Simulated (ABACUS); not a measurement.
# ZnCdSe2 (P-4m2) in ABACUS: equation of state

Aim: energy against volume of ZnCdSe2 in PBEsol, for its equilibrium volume and stiffness.

Program: ABACUS 3.10.1. These are calculated values, not measurements. Logs are shortened: lines on timing, memory, paths and dates and some standing lists are left out, and cuts for length are marked.

## (1) The structure

Symmetry: P-4m2, No. 115, tetragonal system. The conventional cell has a = 4.150 Å, b = 4.150 Å, c = 5.962 Å, α = 90.00°, β = 90.00°, γ = 90.00°. Cd (site symmetry -4m2) is surrounded by 4 Se at 2.64 Å. Se (site symmetry 2mm) is surrounded by 2 Zn at 2.47 Å and 2 Cd at 2.64 Å. Zn (site symmetry -4m2) is surrounded by 4 Se at 2.47 Å.

The cell comes from a database or a generator and needn't be the stable form of this composition.

## (2) Equation of state, PBEsol, 24.14 Å³/atom (volume scaled by 0.94)

The input, INPUT:

```
INPUT_PARAMETERS
suffix              ZnCdSe2
calculation         scf
basis_type          pw
pseudo_dir          ./
symmetry            1
dft_functional      pbesol
ecutwfc             103
pseudo_rcut         7
nspin               1
nbands              44
ks_solver           dav
smearing_method     fd
smearing_sigma      0.00367493
scf_thr             1e-08
scf_nmax            100
mixing_type         broyden
mixing_beta         0.7
cal_force           1
cal_stress          1
kpar                4
```

The input, STRU:

```
ATOMIC_SPECIES
Cd 112.4140 Cd.upf
Se 78.9710 Se.upf
Zn 65.3800 Zn.upf

LATTICE_CONSTANT
1.8897261246

LATTICE_VECTORS
4.0657253788 0.0000000000 0.0000000000
0.0000000000 4.0657253788 0.0000000000
0.0000000000 0.0000000000 5.8402652554

ATOMIC_POSITIONS
Direct

Cd
0.0
1
0.0000000000 0.0000000000 0.0000000000 1 1 1

Se
0.0
2
0.5000000000 0.0000000000 0.2739225900 1 1 1
0.0000000000 0.5000000000 0.7260774100 1 1 1

Zn
0.0
1
0.5000000000 0.5000000000 0.5000000000 1 1 1
```

The input, KPT:

```
K_POINTS
0
Gamma
7 7 5 0 0 0
```

Potentials or basis: PseudoDojo NC SR 0.4.1 PBEsol standard, plane waves.

Launch:

```sh
OMP_NUM_THREADS=1 mpirun -np 4 abacus > log
```

running log:

```text
ABACUS v3.10.1

               Atomic-orbital Based Ab-initio Computation at UStc

 ------------------------------------------------------------------------------------

 READING GENERAL INFORMATION
                           global_out_dir = OUT.ZnCdSe2/
                           global_in_card = INPUT
                               pseudo_dir = ./
                              orbital_dir =
                                    DSIZE = 4
                                    GSIZE = 1

 READING UNITCELL INFORMATION
                                    ntype = 3
                  lattice constant (Bohr) = 1.88973
              lattice constant (Angstrom) = 1

 READING ATOM TYPE 1
                               atom label = Cd
                      L=0, number of zeta = 1
                      L=1, number of zeta = 1
                      L=2, number of zeta = 1
             number of atom for this type = 1

 READING ATOM TYPE 2
                               atom label = Se
                      L=0, number of zeta = 1
                      L=1, number of zeta = 1
                      L=2, number of zeta = 1
             number of atom for this type = 2

 READING ATOM TYPE 3
                               atom label = Zn
                      L=0, number of zeta = 1
                      L=1, number of zeta = 1
                      L=2, number of zeta = 1
             number of atom for this type = 1

                        TOTAL ATOM NUMBER = 4
DIRECT COORDINATES
    atom                   x                   y                   z     mag                  vx                  vy                  vz
taud_Cd1            0.0000000000        0.0000000000        0.0000000000  0.0000        0.0000000000        0.0000000000        0.0000000000
taud_Se1            0.5000000000        0.0000000000        0.2739225900  0.0000        0.0000000000        0.0000000000        0.0000000000
taud_Se2            0.0000000000        0.5000000000        0.7260774100  0.0000        0.0000000000        0.0000000000        0.0000000000
taud_Zn1            0.5000000000        0.5000000000        0.5000000000  0.0000        0.0000000000        0.0000000000        0.0000000000

                          Volume (Bohr^3) = 651.486
                             Volume (A^3) = 96.5402

 Lattice vectors: (Cartesian coordinate: in unit of a_0)
             +4.06573                  +0                  +0
                   +0            +4.06573                  +0
                   +0                  +0            +5.84027
 Reciprocal vectors: (Cartesian coordinate: in unit of 2 pi/a_0)
            +0.245959                  -0                  +0
                   -0           +0.245959                  -0
                   +0                  -0           +0.171225
 The esolver type has been set to : ksdft_pw

                PAO radial cut off (Bohr) = 7

 Read in pseudopotential file is Cd.upf
                     pseudopotential type = NC
          exchange-correlation functional = PBESOL
                 nonlocal core correction = 1
                        valence electrons = 20
                                     lmax = 2
                           number of zeta = 4
                     number of projectors = 6
                           L of projector = 0
[... 5 lines left out ...]
                PAO radial cut off (Bohr) = 7

 Read in pseudopotential file is Se.upf
                     pseudopotential type = NC
          exchange-correlation functional = PBESOL
                 nonlocal core correction = 1
                        valence electrons = 16
                                     lmax = 2
                           number of zeta = 3
[... 7 lines left out ...]
                PAO radial cut off (Bohr) = 7

 Read in pseudopotential file is Zn.upf
                     pseudopotential type = NC
          exchange-correlation functional = PBESOL
                 nonlocal core correction = 1
                        valence electrons = 20
                                     lmax = 2
                           number of zeta = 4
                     number of projectors = 6
                           L of projector = 0
                           L of projector = 0
                           L of projector = 1
                           L of projector = 1
                           L of projector = 2
                           L of projector = 2
     initial pseudo atomic orbital number = 38

 SETUP THE ELECTRONS NUMBER
            electron number of element Cd = 20
      total electron number of element Cd = 20
            electron number of element Se = 16
      total electron number of element Se = 32
            electron number of element Zn = 20
      total electron number of element Zn = 20
            AUTOSET number of electrons:  = 72
                           occupied bands = 36
                                   NBANDS = 44
                                   NLOCAL = 36

%%%%%%%%%%%%%%%%%%%%%%%%%%%%%%%%%%%%%%%%%%%%%%%%%%%%%%%%%%%%%%%%%%%%%%%%%%%%%%%%%%%%%%%%%%%%%%%%%%%%%%%%%%
 Warning: the number of valence electrons in pseudopotential > 12 for Cd: [Kr] 4d10 5s2
 Warning: the number of valence electrons in pseudopotential > 6 for Se: [Ar] 3d10 4s2 4p4
 Warning: the number of valence electrons in pseudopotential > 12 for Zn: [Ar] 3d10 4s2
 Pseudopotentials with additional electrons can yield (more) accurate outcomes, but may be less efficient.
 If you're confident that your chosen pseudopotential is appropriate, you can safely ignore this warning.
%%%%%%%%%%%%%%%%%%%%%%%%%%%%%%%%%%%%%%%%%%%%%%%%%%%%%%%%%%%%%%%%%%%%%%%%%%%%%%%%%%%%%%%%%%%%%%%%%%%%%%%%%%

 SETUP THE PLANE WAVE BASIS
 energy cutoff for charge/potential (unit:Ry) = 412
            fft grid for charge/potential = [ 50, 50, 72 ]
                        fft grid division = [ 1, 1, 1 ]
        big fft grid for charge/potential = [ 50, 50, 72 ]
                                     nbxx = 180000
                                     nrxx = 180000

 SETUP PLANE WAVES FOR CHARGE/POTENTIAL
                    number of plane waves = 91971
                         number of sticks = 1933

 PARALLEL PW FOR CHARGE/POTENTIAL
[... 45 lines left out ...]
                                       C6 = 0
                                       S1 = 2
                                       S3 = 0
                                       S4 = 2
                                       S6 = 0
                              POINT GROUP = D_2d
                                       C2 = 3
                                       C3 = 0
                                       C4 = 0
                                       C6 = 0
                                       S1 = 2
                                       S3 = 0
                                       S4 = 2
                                       S6 = 0
               POINT GROUP IN SPACE GROUP = D_2d

 SETUP K-POINTS
                                    nspin = 1
                   Input type of k points = Monkhorst-Pack(Gamma)
                                   nkstot = 245
                       right hand lattice = 1
(for reciprocal lattice: )
                             BRAVAIS TYPE = 5
                     BRAVAIS LATTICE NAME = 05. Tetrogonal P (simple)
                                    ibrav = 5
                       right hand lattice = 1
(for k-lattice: )
                             BRAVAIS TYPE = 5
                     BRAVAIS LATTICE NAME = 05. Tetrogonal P (simple)
                                    ibrav = 5
                       right hand lattice = 1
                        ROTATION MATRICES = 16
                               nkstot_ibz = 30
K-POINTS REDUCTION ACCORDING TO SYMMETRY
     IBZ    DIRECT_X    DIRECT_Y    DIRECT_Z  WEIGHT  ibz2bz
       1  0.00000000  0.00000000  0.00000000  0.0041       0
       2  0.14285714  0.00000000  0.00000000  0.0163       1
       3  0.28571429  0.00000000  0.00000000  0.0163       2
       4  0.42857143  0.00000000  0.00000000  0.0163       3
       5  0.14285714  0.14285714  0.00000000  0.0163       8
       6  0.28571429  0.14285714  0.00000000  0.0327       9
[... 22 lines left out ...]
      29  0.42857143  0.28571429  0.40000000  0.0653     115
      30  0.42857143  0.42857143  0.40000000  0.0327     122

                               nkstot now = 30
[... K-POINTS DIRECT COORDINATES: 30 rows ...]

           k-point number in this process = 8
       minimum distributed K point number = 7
[... stars of the k points ...]

[... K-POINTS CARTESIAN COORDINATES: 8 rows ...]

[... K-POINTS DIRECT COORDINATES: 8 rows ...]

 SETUP PLANE WAVES FOR WAVE FUNCTIONS
     energy cutoff for wavefunc (unit:Ry) = 103
              fft grid for wave functions = [ 50, 50, 72 ]
                    number of plane waves = 12801
                         number of sticks = 517

 PARALLEL PW FOR WAVE FUNCTIONS
     PROC   COLUMNS(POT)             PW
        1            517          12801
 --------------- sum -------------------
        1            517          12801

 SETUP NONLOCAL PSEUDOPOTENTIALS IN PLANE WAVE BASIS
 Cd non-local projectors:
 projector 1 L=0
 projector 2 L=0
 projector 3 L=1
 projector 4 L=1
 projector 5 L=2
 projector 6 L=2
 Se non-local projectors:
 projector 1 L=0
 projector 2 L=0
 projector 3 L=1
 projector 4 L=1
 projector 5 L=2
 projector 6 L=2
 Zn non-local projectors:
 projector 1 L=0
 projector 2 L=0
 projector 3 L=1
 projector 4 L=1
 projector 5 L=2
 projector 6 L=2
      TOTAL NUMBER OF NONLOCAL PROJECTORS = 72

 Init Non-Local PseudoPotential table :
 Init Non-Local-Pseudopotential done.

                                     npwx = 11531

 Make real space PAO into reciprocal space.
       max mesh points in Pseudopotential = 701
     dq(describe PAO in reciprocal space) = 0.01
                                    max q = 1222

 number of pseudo atomic orbitals for Cd is 4
WARNING: norm of atomic wavefunction # 3 of atomic type Cd is 0.999996, renormalized
WARNING: norm of atomic wavefunction # 4 of atomic type Cd is 0.997645, renormalized

 number of pseudo atomic orbitals for Se is 3
WARNING: norm of atomic wavefunction # 2 of atomic type Se is 0.999994, renormalized
WARNING: norm of atomic wavefunction # 3 of atomic type Se is 0.999458, renormalized

 number of pseudo atomic orbitals for Zn is 4
WARNING: norm of atomic wavefunction # 3 of atomic type Zn is 0.999997, renormalized
WARNING: norm of atomic wavefunction # 4 of atomic type Zn is 0.998493, renormalized

 -------------------------------------------
[... 5 lines left out ...]

 Notice: Threshold on eigenvalues was too large.
 hsover_error=0.72 > DRHO=0.145615
 Origin diag ethr = 0.01
 New diag ethr = 0.000202242

 Density error is 0.147557983889
                          Error Threshold = 0.000202242449261
----------------------------------------------------------
     Energy           Rydberg                 eV
----------------------------------------------------------
 E_KohnSham     -1252.8181225403     -17045.4650242107
 E_Harris       -1255.9845790072     -17088.5468746293
 E_Fermi        0.6607435736         8.9898775174
----------------------------------------------------------
[... 75 lines left out ...]
 Density error is 4.34592198391e-09
                          Error Threshold = 4.66374173454e-11
----------------------------------------------------------
     Energy           Rydberg                 eV
----------------------------------------------------------
 E_KohnSham     -1252.8628632006     -17046.0737521228
 E_KS(sigma->0) -1252.8628630753     -17046.0737504179
 E_Harris       -1252.8625720794     -17046.0697912153
 E_band         -135.1718607502      -1839.1075154654
 E_one_elec     -867.2013970948      -11798.8803140499
 E_Hartree      446.1472995057       6070.1454205894
 E_xc           -188.6064720036      -2566.1226989266
 E_Ewald        -643.2022933572      -8751.2161563260
 E_entropy(-TS) -0.0000002506        -0.0000034097
 E_descf        0.0000000000         0.0000000000
 E_exx          0.0000000000         0.0000000000
 E_Fermi        0.6773454011         9.2157569687
----------------------------------------------------------

 charge density convergence is achieved
 final etot is -17046.073752 eV
 EFERMI = 9.2157569687 eV

 STATE ENERGY(eV) AND OCCUPATIONS    NSPIN == 1
 1/8 kpoint (Cartesian) = 0.0000 0.0000 0.0000 (11531 pws)
       1       -116.286     0.00816327
       2       -92.9734     0.00816327
       3       -70.6138     0.00816327
       4       -70.6029     0.00816327
       5       -70.6029     0.00816327
       6       -54.0763     0.00816327
[... 266 lines left out ...]
      43        16.0834    1.45677e-61
      44        16.9392    5.37495e-69

[... levels at 2 further k points ...]

------------------------------------------------------------------------------------------
 TOTAL-FORCE (eV/Angstrom)
------------------------------------------------------------------------------------------
                       Cd1         0.0000000000         0.0000000000         0.0000000000
                       Se1         0.0000000000         0.0000000000        -0.0048781728
                       Se2         0.0000000000         0.0000000000         0.0048781728
                       Zn1         0.0000000000         0.0000000000         0.0000000000
------------------------------------------------------------------------------------------

----------------------------------------------------------------
 TOTAL-STRESS (KBAR)
----------------------------------------------------------------
        24.6381587000         0.0000000000        -0.0000000000
         0.0000000000        24.6381587000        -0.0000000000
         0.0000000000         0.0000000000        24.9039108148
----------------------------------------------------------------
 TOTAL-PRESSURE: 24.726743 KBAR

 --------------------------------------------
 !FINAL_ETOT_IS -17046.0737521227711113 eV
 --------------------------------------------
```

Run time: 58 s. Hardware: 4 MPI ranks of Intel Xeon 6975P-C (Granite Rapids), shared host; peak memory 1.1 GiB.

Results:

```
Free energy            : -17046.0738 eV
Pressure               : 2.5 GPa
Largest force          : 0.005 eV/Å
Band gap on the k mesh : 0.83 eV, direct
```

## (3) Equation of state, PBEsol, 24.65 Å³/atom (volume scaled by 0.96)

INPUT is that of step 2.

Edit STRU of step 2 so:

```diff
@@ -9,5 +9,5 @@
 LATTICE_VECTORS
-4.0657253788 0.0000000000 0.0000000000
-0.0000000000 4.0657253788 0.0000000000
-0.0000000000 0.0000000000 5.8402652554
+4.0943581910 0.0000000000 0.0000000000
+0.0000000000 4.0943581910 0.0000000000
+0.0000000000 0.0000000000 5.8813952391
```

KPT is that of step 2.

Potentials or basis: PseudoDojo NC SR 0.4.1 PBEsol standard, plane waves.

Launch:

```sh
OMP_NUM_THREADS=1 mpirun -np 4 abacus > log
```

Wall time 59 s (4 MPI ranks of Intel Xeon 6975P-C (Granite Rapids), shared host); peak memory 1.1 GiB.

Results (log left out):

```yaml
Free_energy: -17046.0966 eV
Pressure: 1.1 GPa
Largest_force: 0.019 eV/Å
Band_gap_on_the_k_mesh: 0.78 eV, direct
```

## (4) Equation of state, PBEsol, 25.16 Å³/atom (volume scaled by 0.98)

INPUT is that of step 3.

Edit STRU of step 3 so:

```diff
@@ -9,5 +9,5 @@
 LATTICE_VECTORS
-4.0943581910 0.0000000000 0.0000000000
-0.0000000000 4.0943581910 0.0000000000
-0.0000000000 0.0000000000 5.8813952391
+4.1225960364 0.0000000000 0.0000000000
+0.0000000000 4.1225960364 0.0000000000
+0.0000000000 0.0000000000 5.9219578674
```

KPT is that of step 3.

Launch:

```sh
OMP_NUM_THREADS=1 mpirun -np 4 abacus > log
```

Run time: 66 s. Hardware: 4 MPI ranks of Intel Xeon 6975P-C (Granite Rapids), shared host; peak memory 1.2 GiB.

Results (log left out):

```yaml
Free_energy: -17046.1026 eV
Pressure: -0.2 GPa
Largest_force: 0.031 eV/Å
Band_gap_on_the_k_mesh: 0.72 eV, direct
```

## (5) Equation of state, PBEsol, 25.68 Å³/atom

INPUT is that of step 4.

Edit STRU of step 4 so:

```diff
@@ -9,5 +9,5 @@
 LATTICE_VECTORS
-4.1225960364 0.0000000000 0.0000000000
-0.0000000000 4.1225960364 0.0000000000
-0.0000000000 0.0000000000 5.9219578674
+4.1504522600 0.0000000000 0.0000000000
+0.0000000000 4.1504522600 0.0000000000
+0.0000000000 0.0000000000 5.9619723100
```

KPT is that of step 4.

Launch:

```sh
OMP_NUM_THREADS=1 mpirun -np 4 abacus > log
```

Run time: 65 s. Hardware: 4 MPI ranks of Intel Xeon 6975P-C (Granite Rapids), shared host; peak memory 1.2 GiB.

It converged, with:

```yaml
Free_energy: -17046.0934 eV
Pressure: -1.3 GPa
Largest_force: 0.043 eV/Å
Band_gap_on_the_k_mesh: 0.66 eV, direct
```

## (6) Equation of state, PBEsol, 26.19 Å³/atom (volume scaled by 1.02)

INPUT is that of step 5.

Edit STRU of step 5 so:

```diff
@@ -9,5 +9,5 @@
 LATTICE_VECTORS
-4.1504522600 0.0000000000 0.0000000000
-0.0000000000 4.1504522600 0.0000000000
-0.0000000000 0.0000000000 5.9619723100
+4.1779394999 0.0000000000 0.0000000000
+0.0000000000 4.1779394999 0.0000000000
+0.0000000000 0.0000000000 6.0014567210
```

KPT is that of step 5.

Potentials or basis: PseudoDojo NC SR 0.4.1 PBEsol standard, plane waves.

Launch:

```sh
OMP_NUM_THREADS=1 mpirun -np 4 abacus > log
```

It took 65 s on 4 MPI ranks of Intel Xeon 6975P-C (Granite Rapids), shared host; peak memory 1.3 GiB.

The run converged. Its results:

- Free energy: -17046.0709 eV
- Pressure: -2.3 GPa
- Largest force: 0.052 eV/Å
- Band gap on the k mesh: 0.61 eV, direct

## (7) Equation of state, PBEsol, 26.70 Å³/atom (volume scaled by 1.04)

INPUT is that of step 6.

Edit STRU of step 6 so:

```diff
@@ -9,5 +9,5 @@
 LATTICE_VECTORS
-4.1779394999 0.0000000000 0.0000000000
-0.0000000000 4.1779394999 0.0000000000
-0.0000000000 0.0000000000 6.0014567210
+4.2050697373 0.0000000000 0.0000000000
+0.0000000000 4.2050697373 0.0000000000
+0.0000000000 0.0000000000 6.0404283112
```

KPT is that of step 6.

Launch:

```sh
OMP_NUM_THREADS=1 mpirun -np 4 abacus > log
```

Run time: 76 s. Hardware: 4 MPI ranks of Intel Xeon 6975P-C (Granite Rapids), shared host; peak memory 1.3 GiB.

The run converged. Its results:

```yaml
Free_energy: -17046.0364 eV
Pressure: -3.1 GPa
Largest_force: 0.061 eV/Å
Band_gap_on_the_k_mesh: 0.56 eV, direct
```

## (8) Equation of state, PBEsol, 27.22 Å³/atom (volume scaled by 1.06)

INPUT is that of step 7.

Edit STRU of step 7 so:

```diff
@@ -9,5 +9,5 @@
 LATTICE_VECTORS
-4.2050697373 0.0000000000 0.0000000000
-0.0000000000 4.2050697373 0.0000000000
-0.0000000000 0.0000000000 6.0404283112
+4.2318543431 0.0000000000 0.0000000000
+0.0000000000 4.2318543431 0.0000000000
+0.0000000000 0.0000000000 6.0789034142
```

KPT is that of step 7.

Launch:

```sh
OMP_NUM_THREADS=1 mpirun -np 4 abacus > log
```

It took 63 s on 4 MPI ranks of Intel Xeon 6975P-C (Granite Rapids), shared host; peak memory 1.3 GiB.

The run converged. Its results:

```yaml
Free_energy: -17045.9912 eV
Pressure: -3.9 GPa
Largest_force: 0.069 eV/Å
Band_gap_on_the_k_mesh: 0.51 eV, direct
```

## (9) Equation of state, PBEsol

Potentials or basis: PseudoDojo NC SR 0.4.1 PBEsol standard, plane waves.

No new run: the results of the series are fitted here.

Results:

```
Equilibrium volume                        : 25.10 Å³/atom
Bulk modulus at fixed shape and positions : 58 GPa
Pressure derivative of the bulk modulus   : 4.6
```

Energy against volume, from the lowest point:
```csv
volume (Å³/atom),energy (meV/atom)
24.135,7.20
24.649,1.48
25.162,0.00
25.676,2.28
26.189,7.91
26.703,16.54
27.216,27.83
```

Caveat: the cell was scaled at fixed shape and fractional positions, which overstates the stiffness of a crystal with free parameters, most of all of layers and chains.
